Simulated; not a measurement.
**Notes on RuSe2**

```xyz
12
Lattice="5.9325 0.0000 0.0000 0.0000 5.9325 0.0000 0.0000 0.0000 5.9325" Properties=species:S:1:pos:R:3 pbc="T T T"
Ru    0.0000    0.0000    0.0000
Ru    2.9662    0.0000    2.9662
Ru    2.9662    2.9662    0.0000
Ru    0.0000    2.9662    2.9662
Se    2.2603    2.2603    2.2603
Se    0.7060    3.6722    5.2265
Se    5.2265    0.7060    3.6722
Se    3.6722    5.2265    0.7060
Se    3.6722    3.6722    3.6722
Se    5.2265    2.2603    0.7060
Se    0.7060    5.2265    2.2603
Se    2.2603    0.7060    5.2265
```

Level: PBE, no spin polarisation; 420 eV; 5×5×5 Γ-centred mesh; fermi-dirac occupations (width 0.049 eV); the program, fixed geometry.

Question: Is the cell too large or too small?

Answer: The pressure is 5.1 GPa (compression positive), so with the atoms held at these fractions the cell would first expand.

Question: Describe some of the short contacts.

Answer: Se–Se at 2.45 Å: least valence density 0.60 e/Å³ and ELF 0.71 there, a shared, covalent-like contact. Ru–Se at 2.47 Å: least valence density 0.54 e/Å³ and ELF 0.30 there. These are pseudo-fields; inside the PAW spheres they differ from the all-electron ones.

Question: Is there a gap, and of what kind?

Answer: The gap is 0.41 eV, indirect (the least direct gap found is 0.77 eV).

Question: Where is the largest force?

Answer: The largest is on Se6 (and as large on other atoms): 0.32 eV/Å, components (0.18, 0.18, -0.18). It makes 180° with the line to a nearest neighbour, Se10 at 2.45 Å, pointing away from it.

Question: What is the character of the valence top and the conduction bottom?

Answer: Within 0.7 eV of the edges, the states project mainly on Ru d (76 %) and Se p (21 %) below the gap and on Se p (73 %) and Ru d (17 %) above it.

Origin: a database entry at a rescaled volume.

The run behind this (12 atoms in its input) took 1.9 min on one thread (processor not recorded). The program was a development build.
